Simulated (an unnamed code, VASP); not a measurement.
Given: the input of a run of the unnamed code on MgSi.

File input.yaml:

```yaml
crystal:
  lattice:
    - [2.908394, 0.0, 0.0]
    - [0.0, 2.908394, 0.0]
    - [0.0, 0.0, 4.103427]
  atoms:
    - { symbol: Si, position: [0.5, 0.5, 0.5] }
    - { symbol: Mg, position: [0.0, 0.0, 0.0] }
hamiltonian:
  xc: pbesol
  pseudopotentials: { kind: paw }
kpoints:
  mp_grid: { grid: [9, 9, 7] }
scf:
  occupations: { method: fermi_dirac, width: 0.05 }
output:
  forces: true
  stress: true
  eigenvalues: true
```

Potentials or basis: unnamed-code PAW.

Launch:

```sh
$ dft run input.yaml --threads 1 --pin off --max-ram 3584MiB --backend cpu --events-out ev --progress --plain --runs-dir out
```

Question: Set up the same calculation for VASP 6.6.1. Potentials there: VASP PAW PBE potentials, release 64 (Si, Mg).

Answer: As run (the cutoff follows the program's own potentials):

File INCAR:

```
SYSTEM = MgSi
PREC = Accurate
ENCUT = 520
EDIFF = 1E-7
ISMEAR = -1
SIGMA = 0.05
LREAL = .FALSE.
LASPH = .TRUE.
NELM = 60
ALGO = Normal
ISIF = 2
LWAVE = .FALSE.
LCHARG = .FALSE.
GGA = PS
NBANDS = 10
```

File KPOINTS:

```
regular mesh
0
G
  9 9 7
  0 0 0
```

Contents of POSCAR:

```
MgSi
1.0
    2.9083940000      0.0000000000      0.0000000000
    0.0000000000      2.9083940000      0.0000000000
    0.0000000000      0.0000000000      4.1034270000
Si Mg
1 1
Direct
    0.5000000000      0.5000000000      0.5000000000
    0.0000000000      0.0000000000      0.0000000000
```

Potentials or basis: VASP PAW PBE potentials, release 64 (Si, Mg).

Launch:

```sh
$ cat potpaw_PBE.64/Si/POTCAR potpaw_PBE.64/Mg/POTCAR > POTCAR
$ mpirun -np 1 vasp_std > vasp.out
```

Both were run:

|  | VASP | unnamed code | unnamed code less VASP |
| --- | --- | --- | --- |
| gap on the k mesh at the Fermi level (eV) | none | none | - |
| pressure (GPa) | -1.5 | -1.5 | +0.04 |
| largest component of the traceless stress (GPa) | 4.18 | 4.14 | -0.037 |

A gap of «none» marks a metal or a gap that the smearing closes. The two sets of potentials don't hold the same shells in valence.

Caveats: the PAW data sets were made with another functional, which shifts forces and pressure a little (VASP); the PAW data sets come from PBE, with cores solved anew for the run's functional, which leaves a small shift of forces and pressure (unnamed code).

Time and hardware:

|  | unnamed code | VASP |
| --- | --- | --- |
| wall time | 1.6 s | not given |
| run on | 1 thread | 1 core |
| processor | Intel Xeon at 2.3 GHz | Intel Xeon 6975P-C (Granite Rapids) |
| launch command | `dft run input.yaml --threads 1 --pin off --max-ram 3584MiB --backend cpu --events-out ev --progress --plain --runs-dir out` | `mpirun -np 1 vasp_std > vasp.out` |

Each run was timed once on a shared host, so it is rough. A time includes anything else that the run computed. The unnamed code was a development build. These times show the scale of the cost.
